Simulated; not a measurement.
**GeAs (I4mm): bands and what follows from them**

Aim: the bands of GeAs (I4mm) near the Fermi level, with what follows from them: the Fermi surface and transport coefficients.

Program: an electronic-structure code. Level of theory: DFT PBE, scalar-relativistic, plane waves, PAW. These are calculated values, not measurements.

3 further runs of the same task are left out: 3 set aside as unsound or not needed.

## (1) The starting structure

Symmetry: I4mm, No. 107, tetragonal system. Conventional cell: a = 3.702 Å, b = 3.702 Å, c = 5.874 Å, α = 90.00°, β = 90.00°, γ = 90.00°. Ge (site symmetry 4mm) is surrounded by 5 As at 2.50 to 2.65 Å. Around As (site symmetry 4mm) lie 5 Ge at 2.50 to 2.65 Å.

As a file:

```
Ge As
1.0
    -1.85085    1.85085    2.93698
     1.85085   -1.85085    2.93698
     1.85085    1.85085   -2.93698
Ge As
1 1
Direct
  0.99408 0.99408 0.00000
  0.41992 0.41992 0.00000
```

Origin of the cell: volume kept, shape and atoms relaxed. An earlier run on this cell at PBE gave 2.65 GPa at 20.122 Å³/atom (12×12×12 mesh), no gap.

## (2) Bands on a fine mesh, Fermi surface

input.yaml

```yaml
crystal:
  lattice:
    - [-1.8508544845, 1.8508544845, 2.9369794954]
    - [1.8508544845, -1.8508544845, 2.9369794954]
    - [1.8508544845, 1.8508544845, -2.9369794954]
  atoms:
    - { symbol: Ge, position: [-0.0059219561, -0.0059219561, 0.0] }
    - { symbol: As, position: [0.4199219561, 0.4199219561, 0.0] }
basis:
  ecutwfc: 420
  ecutrho_ratio: 4
kpoints:
  mp_grid: { grid: [12, 12, 12] }
hamiltonian:
  xc: pbe
scf:
  occupations: { method: gaussian, width: 0.05 }
output:
  forces: true
  stress: true
  eigenvalues: true
  eigenstates:
    nscf_kmesh: { grid: [22, 22, 22] }
    de_dk: true
    e_range: [-2.5, 2.5]
  write_density: true
  write_potential: true
  elf: true
  volumetric_format: npy
```

Command:

```bash
$ dft run input.yaml --threads 4 --pin off --max-ram 9216MiB --backend cpu --events-out ev --progress --plain --runs-dir out
```

What it wrote:

```text
Warning: RAYON_NUM_THREADS=4 ignored (pool sized by the plan → 4); use --threads N
Engine: dft, aarch64-unknown-linux-gnu
Pseudopotentials: kind: paw
Pseudopotential: Ge, paw, valence charge 14, recommended cutoff 420 eV (normal), Ge.paw
Pseudopotential: As, paw, valence charge 15, recommended cutoff 420 eV (normal), As.paw
Functional definition: PBE
  parameter kappa = 0.804
  parameter beta = 0.06672455060314922
  exchange = pbe_x(kappa = kappa, mu = beta*pi^2/3)
  correlation = pbe_c(beta = beta)
Crystal: 2 atoms, lattice volume = 40.244 Å³
Basis set: ecut = 420 eV, 789 PW (Γ), exchange–correlation on 54×54×54 points (8 copies of the dense FFT grid, shifted against one another)
Bands: 19, of which v1, the nominal top of the filled ones, is band 15 counted from 1 (14 counted from 0)
Symmetry: 8 space group operations
Space group: I4mm (ITA 107), of the structure as read, at distance tolerance 3.4e-5 Å
k-points: 163 of 1728 (time reversal used)
Non-local potential: Ge, projectors of the file, l = 0: 2, l = 1: 2, l = 2: 3, l = 3: 1
Non-local potential: As, projectors of the file, l = 0: 2, l = 1: 2, l = 2: 3, l = 3: 1
PAW form: soft (Blöchl's): semilocal exchange-correlation on the pseudo side does not see the compensation charge
PAW one-centre angular grid: Ge, 590 points (default); XC on 64 Gauss nodes
PAW one-centre angular grid: As, 590 points (default); XC on 64 Gauss nodes
Initial density: superposition of atomic densities (neutral atoms: chi_scale 0, normalization atom), corrected by the library's trained network
Initial wavefunctions: pseudopotential atomic-orbital guess
Functional: x = pbe(κ = 0.804, μ = 0.2195149727645171), c = pbe(β = 0.06672455060314922)
SCF iter   1: F=—  HF=-9151.001786 eV  |F-HF|=—  |Δ(HF+E_count)|=         —  Δρ=1.09e-3  dr2=3.60e-4  ethr=1.77e-3  ⟨swp⟩=5.8  Hψ=14656  notcnv=0
preconditioner: auto → Kerker (q_TF=auto, 2.583 Å⁻¹)  [metal: Δε(μ)=0.035 eV  Ē_g=20.612 eV  σ=0.050 eV  W_gap=0.36  n_scr=14 (ndim 8)  ℏωp=25.5 eV  f_vac=0.000  D(μ)=0.53/eV (n_scr^D=0)]
SCF iter   2: F=—  HF=-9151.001493 eV  |F-HF|=—  |Δ(HF+E_count)|=   2.93e-4  Δρ=7.11e-4  dr2=1.85e-4  ethr=1.24e-6  ⟨swp⟩=2.0  Hψ=5398  notcnv=0
SCF iter   3: F=—  HF=-9151.001581 eV  |F-HF|=—  |Δ(HF+E_count)|=   8.86e-5  Δρ=3.23e-4  dr2=3.68e-5  ethr=6.38e-7  ⟨swp⟩=2.0  Hψ=4585  notcnv=0
SCF iter   4: F=—  HF=-9151.001570 eV  |F-HF|=—  |Δ(HF+E_count)|=   1.10e-5  Δρ=1.71e-4  dr2=6.65e-6  ethr=1.27e-7  ⟨swp⟩=2.0  Hψ=4586  notcnv=0
SCF iter   5: F=—  HF=-9151.001567 eV  |F-HF|=—  |Δ(HF+E_count)|=   3.34e-6  Δρ=4.36e-5  dr2=7.69e-7  ethr=2.29e-8  ⟨swp⟩=2.0  Hψ=5371  notcnv=0
SCF iter   6: F=—  HF=-9151.001567 eV  |F-HF|=—  |Δ(HF+E_count)|=   8.01e-8  Δρ=1.49e-5  dr2=8.51e-8  ethr=2.65e-9  ⟨swp⟩=2.0  Hψ=5401  notcnv=0
SCF iter   7: F=—  HF=-9151.001567 eV  |F-HF|=—  |Δ(HF+E_count)|=   1.03e-7  Δρ=7.22e-6  dr2=1.21e-8  ethr=2.93e-10  ⟨swp⟩=2.0  Hψ=5401  notcnv=0
SCF iter   8: F=—  HF=-9151.001567 eV  |F-HF|=—  |Δ(HF+E_count)|=   1.16e-8  Δρ=1.56e-6  dr2=7.66e-10  ethr=4.17e-11  ⟨swp⟩=2.0  Hψ=4586  notcnv=0
SCF iter   9: F=—  HF=-9151.001567 eV  |F-HF|=—  |Δ(HF+E_count)|=  1.76e-10  Δρ=4.05e-7  dr2=6.44e-11  ethr=2.64e-12  ⟨swp⟩=2.0  Hψ=5082  notcnv=0
SCF iter  10: F=-9151.001567 eV  HF=-9151.001567 eV  |F-HF|=3.64e-12  |Δ(HF+E_count)|=  1.82e-12  Δρ=6.11e-8  dr2=1.47e-12  ethr=1.00e-12  ⟨swp⟩=5.9  Hψ=13382  notcnv=0
SCF 1 converged in 10 iterations: F = -9151.001567 eV  dr2 = 1.47e-12
NSCF: frozen V_eff on 834 k-points
SCF converged after 10 iterations
Free energy (F): -9151.001567 eV
Harris-Foulkes:  -9151.001567 eV  (|F-HF|=3.64e-12)
Internal energy: -9151.000912 eV  (E = F + TS)
E sigma→0 (E₀):  -9151.001239 eV
Entropy (-TS):   -0.000655 eV (-0.327 meV/atom)
Fermi energy:    10.631874 eV
--- Per-component energies (eV) ---
  E_band       = -347.001682
  E_kinetic    = 214.029386
  E_local      = -3854.049253  (includes V_loc(G=0)·N_el)
  E_nonlocal   = -253.761838
  E_hartree    = 1884.055571
  E_xc         = -155.037230
  E_vxc        = -144.164048  (∫ρ·V_xc dr)
  E_paw        = -3853.072490  (= ΣΔE_a)
  E_vpaw       = -77.167436  (= ΣTr[D̂ρ^β])
  E_aug_tail   = 0.000332  (compensation charges beyond the density's cutoff)
  E_ewald      = -3133.165391
  E_smearing   = -0.000655  (= −TS)
  E_closure    = 0.000000  (closes the sum)
  Σ components = -9151.001567   (vs F -9151.001567, Δ=0.00e0)
--- Forces (eV/Å), atoms counted from 1 ---
  atom   1  Ge    -0.00000000    -0.00000000    -0.01488959
  atom   2  As     0.00000000     0.00000000     0.01488964
  max |Σ_I F_I| component: 4.10e-8 eV/Å
--- Stress (GPa, compression-positive) ---
        2.600634       0.000000      -0.000000
        0.000000       2.600634      -0.000000
       -0.000000       0.000000       2.749882
  P = ⅓ Tr σ = 2.6504 GPa (26.504 kbar)
--- Band table (eV; the first three rows and the last of 163) ---
  k-point 0: bands = ["-25.0348", "-25.0310", "-25.0069", "-25.0067", "-25.0067", "-14.0546", "-14.0523", "-14.0476", "-14.0360", "-14.0360", "-3.3867", "8.0794", "9.5275", "9.5275", "10.0322", "14.2551", "15.4105", "15.4105", "16.5765"]
  k-point 1: bands = ["-25.0348", "-25.0306", "-25.0068", "-25.0067", "-25.0066", "-14.0557", "-14.0512", "-14.0472", "-14.0363", "-14.0355", "-3.2505", "7.0413", "9.2061", "9.7206", "10.8428", "14.3336", "14.9317", "15.1229", "17.1840"]
  k-point 2: bands = ["-25.0350", "-25.0297", "-25.0070", "-25.0064", "-25.0063", "-14.0590", "-14.0481", "-14.0460", "-14.0373", "-14.0342", "-2.8462", "5.7902", "8.4890", "8.9981", "12.3951", "13.3344", "14.4659", "14.8041", "18.0473"]
  k-point 162: bands = ["-25.0340", "-25.0316", "-25.0074", "-25.0046", "-25.0046", "-14.0596", "-14.0551", "-14.0521", "-14.0276", "-14.0276", "-0.9387", "2.7858", "6.9095", "7.5858", "7.5858", "13.8549", "19.0573", "19.0573", "20.0604"]
--- Fermi surface from the table of eigenstates, both spin states counted (twice the sheets' area in a run without spin) ---
  How far the three rows differ hints at the mesh's error and does not bound it.
  reading                E - E_F (eV)   area (Å⁻²)  resistivity times mean free path along x, y, z (Ω·m²), under one mean free path over the surface
  by tetrahedra               -0.0274       27.552  7.9496e-16  7.9496e-16  5.3224e-15
  by the states' slopes  not read: the table lacks a row of a band that the level cuts (widen output.eigenstates.e_range, raise output.eigenstates.top_band)
  on every second point        0.0107       26.645  8.2107e-16  8.2107e-16  5.5916e-15
```

It took 14 s on 4 threads of Arm Neoverse V2, shared host; peak memory 0.61 GiB.

In short: volume 20.122 Å³/atom, pressure 2.65 GPa, no gap.

Bands that cross the Fermi level on the 22×22×22 mesh (edges cut at 2.5 eV from it):

```csv
spin,band,lowest (eV),highest (eV)
both,14,-2.50,0.12
both,15,-2.48,1.91
```

The maps below are laid out on this run's own conventional cell (a, b, c = 3.702, 3.702, 5.874 Å).

Density in a lattice plane of the grid's cell (edges 3.70 and 5.87 Å, at 0.000 of the third edge), which holds Ge and As.

Ten even steps from '0' (0.04 e/Å³) to '9' (55.72 e/Å³):
```
4200000000000002
0000000000000000
0000000000000000
0000000000000000
0000000000000000
0000000000000000
0000000000000000
0000000000000000
0000000000000000
1000000000000000
4310000000000013
5310000000000013
2100000000000001
0000000000000000
0000000000000000
0000000000000000
0000000000000000
0000000000000000
3200000000000002
9510000000000015
```
Columns run along the first of these edges and rows up along the second, over one cell in 16 and 20 even steps from the bottom left corner. Atoms in the plane (fractional): Ge at (0.00, 0.99), As at (0.00, 0.42).

ELF in the same plane.

Ten even steps from ' ' (0.02) to '@' (0.74):
```
    ::==++++--......--++++==::  
::--==++++==::......::==++++==--
++++++**++--::..  ..::--++**++++
****++++--::..      ..::--++++**
----::::..              ..::::--
::......                  ......
++++==--::..          ..::--==++
%%%%%%##++--..      ..--++##%%%%
%%%%@@%%##++::..  ..::++##%%@@%%
++**##%%%%**==......==**%%%%##**
--::++##%%##==::..::==##%%##++::
--::==####**==......==**####==::
--==**####++--..  ..--++####**==
%%%%%%%%**==::      ::==**%%%%%%
@@@@@@%%**--..      ..--**%%@@@@
@@@@@@##++::..      ..::++##@@@@
******++==::..      ..::==++****
----======--..      ..--======--
    ::======::..  ..::======::  
::  ..--====--......--====--..  
```
Columns run along the first of these edges and rows up along the second, over one cell in 16 and 20 even steps from the bottom left corner. Atoms in the plane (fractional): Ge at (0.00, 0.99), As at (0.00, 0.42).

Both are smooth fields of the valence electrons: close to the nuclei they are not physical.

Maxima of ELF outside the ion cores: 0.77 on the As–Ge line, 1.1 Å from As; 0.69 beside As, off the lines to its neighbours, 0.9 Å from As; 0.46 beside Ge, off the lines to its neighbours, 1.1 Å from Ge.

## (3) States of the whole zone by energy, transport at constant relaxation time

Edit input.yaml of step 2 so:

```diff
@@ -21,9 +21,2 @@
   eigenvalues: true
-  eigenstates:
-    nscf_kmesh: { grid: [22, 22, 22] }
-    de_dk: true
-    e_range: [-2.5, 2.5]
-  write_density: true
-  write_potential: true
-  elf: true
-  volumetric_format: npy
+  states_by_energy: { minimum_broadening: 0.025 }
```

Command:

```bash
$ dft run input.yaml --threads 4 --pin off --max-ram 9216MiB --backend cpu --events-out ev --progress --plain --runs-dir out
```

What it wrote:

```text
Warning: RAYON_NUM_THREADS=4 ignored (pool sized by the plan → 4); use --threads N
Engine: dft, aarch64-unknown-linux-gnu
Pseudopotentials: kind: paw
Pseudopotential: Ge, paw, valence charge 14, recommended cutoff 420 eV (normal), Ge.paw
Pseudopotential: As, paw, valence charge 15, recommended cutoff 420 eV (normal), As.paw
Functional definition: PBE
  parameter kappa = 0.804
  parameter beta = 0.06672455060314922
  exchange = pbe_x(kappa = kappa, mu = beta*pi^2/3)
  correlation = pbe_c(beta = beta)
Crystal: 2 atoms, lattice volume = 40.244 Å³
Basis set: ecut = 420 eV, 789 PW (Γ), exchange–correlation on 54×54×54 points (8 copies of the dense FFT grid, shifted against one another)
Bands: 19, of which v1, the nominal top of the filled ones, is band 15 counted from 1 (14 counted from 0)
Symmetry: 8 space group operations
Space group: I4mm (ITA 107), of the structure as read, at distance tolerance 3.4e-5 Å
k-points: 163 of 1728 (time reversal used)
Non-local potential: Ge, projectors of the file, l = 0: 2, l = 1: 2, l = 2: 3, l = 3: 1
Non-local potential: As, projectors of the file, l = 0: 2, l = 1: 2, l = 2: 3, l = 3: 1
PAW form: soft (Blöchl's): semilocal exchange-correlation on the pseudo side does not see the compensation charge
PAW one-centre angular grid: Ge, 590 points (default); XC on 64 Gauss nodes
PAW one-centre angular grid: As, 590 points (default); XC on 64 Gauss nodes
Initial density: superposition of atomic densities (neutral atoms: chi_scale 0, normalization atom), corrected by the library's trained network
Initial wavefunctions: pseudopotential atomic-orbital guess
Functional: x = pbe(κ = 0.804, μ = 0.2195149727645171), c = pbe(β = 0.06672455060314922)
SCF iter   1: F=—  HF=-9151.001786 eV  |F-HF|=—  |Δ(HF+E_count)|=         —  Δρ=1.09e-3  dr2=3.60e-4  ethr=1.77e-3  ⟨swp⟩=5.8  Hψ=14656  notcnv=0
preconditioner: auto → Kerker (q_TF=auto, 2.583 Å⁻¹)  [metal: Δε(μ)=0.035 eV  Ē_g=20.612 eV  σ=0.050 eV  W_gap=0.36  n_scr=14 (ndim 8)  ℏωp=25.5 eV  f_vac=0.000  D(μ)=0.53/eV (n_scr^D=0)]
SCF iter   2: F=—  HF=-9151.001493 eV  |F-HF|=—  |Δ(HF+E_count)|=   2.93e-4  Δρ=7.11e-4  dr2=1.85e-4  ethr=1.24e-6  ⟨swp⟩=2.0  Hψ=5398  notcnv=0
SCF iter   3: F=—  HF=-9151.001581 eV  |F-HF|=—  |Δ(HF+E_count)|=   8.86e-5  Δρ=3.23e-4  dr2=3.68e-5  ethr=6.38e-7  ⟨swp⟩=2.0  Hψ=4585  notcnv=0
SCF iter   4: F=—  HF=-9151.001570 eV  |F-HF|=—  |Δ(HF+E_count)|=   1.11e-5  Δρ=1.71e-4  dr2=6.65e-6  ethr=1.27e-7  ⟨swp⟩=2.0  Hψ=4586  notcnv=0
SCF iter   5: F=—  HF=-9151.001566 eV  |F-HF|=—  |Δ(HF+E_count)|=   3.76e-6  Δρ=4.36e-5  dr2=7.69e-7  ethr=2.29e-8  ⟨swp⟩=2.0  Hψ=5371  notcnv=0
SCF iter   6: F=—  HF=-9151.001567 eV  |F-HF|=—  |Δ(HF+E_count)|=   5.99e-7  Δρ=1.49e-5  dr2=8.53e-8  ethr=3.45e-10  ⟨swp⟩=3.9  Hψ=12861  notcnv=0
SCF iter   7: F=-9151.001567 eV  HF=-9151.001567 eV  |F-HF|=7.14e-9  |Δ(HF+E_count)|=   1.03e-7  Δρ=7.23e-6  dr2=1.21e-8  ethr=2.94e-10  ⟨swp⟩=4.4  Hψ=11652  notcnv=0
SCF 1 converged in 7 iterations: F = -9151.001567 eV  dr2 = 1.21e-8
NSCF: frozen V_eff on 8 k-points
SCF converged after 7 iterations
Free energy (F): -9151.001567 eV
Harris-Foulkes:  -9151.001567 eV  (|F-HF|=7.14e-9)
Internal energy: -9151.000912 eV  (E = F + TS)
E sigma→0 (E₀):  -9151.001239 eV
Entropy (-TS):   -0.000655 eV (-0.327 meV/atom)
Fermi energy:    10.631915 eV
--- Per-component energies (eV) ---
  E_band       = -346.999857
  E_kinetic    = 214.029415
  E_local      = -3854.047572  (includes V_loc(G=0)·N_el)
  E_nonlocal   = -253.760900
  E_hartree    = 1884.054137
  E_xc         = -155.037167
  E_vxc        = -144.163987  (∫ρ·V_xc dr)
  E_paw        = -3853.073767  (= ΣΔE_a)
  E_vpaw       = -77.169460  (= ΣTr[D̂ρ^β])
  E_aug_tail   = 0.000332  (compensation charges beyond the density's cutoff)
  E_ewald      = -3133.165391
  E_smearing   = -0.000655  (= −TS)
  E_closure    = -0.000000  (closes the sum)
  Σ components = -9151.001567   (vs F -9151.001567, Δ=0.00e0)
--- Forces (eV/Å), atoms counted from 1 ---
  atom   1  Ge    -0.00000000    -0.00000000    -0.01490230
  atom   2  As     0.00000000    -0.00000000     0.01489004
  max |Σ_I F_I| component: 1.23e-5 eV/Å
--- Stress (GPa, compression-positive) ---
        2.600526       0.000000      -0.000000
        0.000000       2.600526      -0.000000
       -0.000000      -0.000000       2.749756
  P = ⅓ Tr σ = 2.6503 GPa (26.503 kbar)
--- Band table (eV; the first three rows and the last of 163) ---
  k-point 0: bands = ["-25.0348", "-25.0310", "-25.0069", "-25.0067", "-25.0067", "-14.0545", "-14.0522", "-14.0474", "-14.0359", "-14.0359", "-3.3867", "8.0795", "9.5276", "9.5276", "10.0322", "14.2551", "15.4106", "15.4106", "16.5765"]
  k-point 1: bands = ["-25.0348", "-25.0306", "-25.0068", "-25.0067", "-25.0066", "-14.0556", "-14.0511", "-14.0471", "-14.0362", "-14.0354", "-3.2505", "7.0414", "9.2061", "9.7206", "10.8428", "14.3336", "14.9317", "15.1229", "17.1840"]
  k-point 2: bands = ["-25.0350", "-25.0297", "-25.0070", "-25.0063", "-25.0063", "-14.0589", "-14.0480", "-14.0459", "-14.0372", "-14.0340", "-2.8461", "5.7903", "8.4891", "8.9982", "12.3951", "13.3344", "14.4659", "14.8041", "18.0473"]
  k-point 162: bands = ["-25.0340", "-25.0316", "-25.0074", "-25.0045", "-25.0045", "-14.0595", "-14.0549", "-14.0520", "-14.0274", "-14.0274", "-0.9387", "2.7859", "6.9096", "7.5858", "7.5858", "13.8550", "19.0573", "19.0573", "20.0605"]
```

Wall time 3.6 min (4 threads of Arm Neoverse V2, shared host); peak memory 1.4 GiB.

In short: volume 20.122 Å³/atom, pressure 2.65 GPa, a metal on this mesh.

A script then sums the file of states by energy over Fermi windows, for rigid-band transport at a constant relaxation time τ. Negative carriers are holes, and the chemical potential counts from the run's Fermi level:

```csv
T (K),electrons added (10¹⁹ cm⁻³),chemical potential (eV),σ/τ xx (10²⁰/Ω m s),Seebeck xx (μV/K),Seebeck zz (μV/K),Lorenz xx (10⁻⁸ V²/K²)
300,0,-0.035,18.5,-1,2,2.45
300,1,-0.034,18.5,-1,2,2.45
300,-1,-0.036,18.5,-1,2,2.45
300,10,-0.028,18.5,-1,2,2.45
300,-10,-0.042,18.5,-1,2,2.45
300,100,0.039,18.8,-2,4,2.45
300,-100,-0.108,18.3,-1,1,2.45
600,0,-0.034,18.5,-3,4,2.47
600,1,-0.033,18.5,-3,4,2.47
600,-1,-0.035,18.5,-3,4,2.47
600,10,-0.027,18.6,-3,4,2.47
600,-10,-0.042,18.5,-3,4,2.47
600,100,0.040,18.8,-4,5,2.47
600,-100,-0.107,18.3,-2,2,2.47
900,0,-0.032,18.6,-4,6,2.49
900,1,-0.032,18.6,-4,6,2.49
900,-1,-0.033,18.6,-4,6,2.49
900,10,-0.025,18.7,-4,6,2.49
900,-10,-0.040,18.6,-4,6,2.49
900,100,0.042,18.9,-5,7,2.48
900,-100,-0.105,18.4,-3,6,2.49
```

## (4) Results

| quantity | value |
| --- | --- |
| Fermi-surface area, spins summed | 27.55 Å⁻² |
| resistivity × mean free path, xx and zz | 0.79, 5.32 × 10⁻¹⁵ Ω m² |
| largest S²σ/τ along x | at 900 K with 100 × 10¹⁹ cm⁻³ electrons, S = -5 μV/K |

What this shows: On the fine mesh the Fermi surface has sheets from 2 bands. Among the cases computed, S²σ/τ along x is largest at 900 K for electron doping of 100 × 10¹⁹ cm⁻³. That is the edge of the range tried, not a located peak.
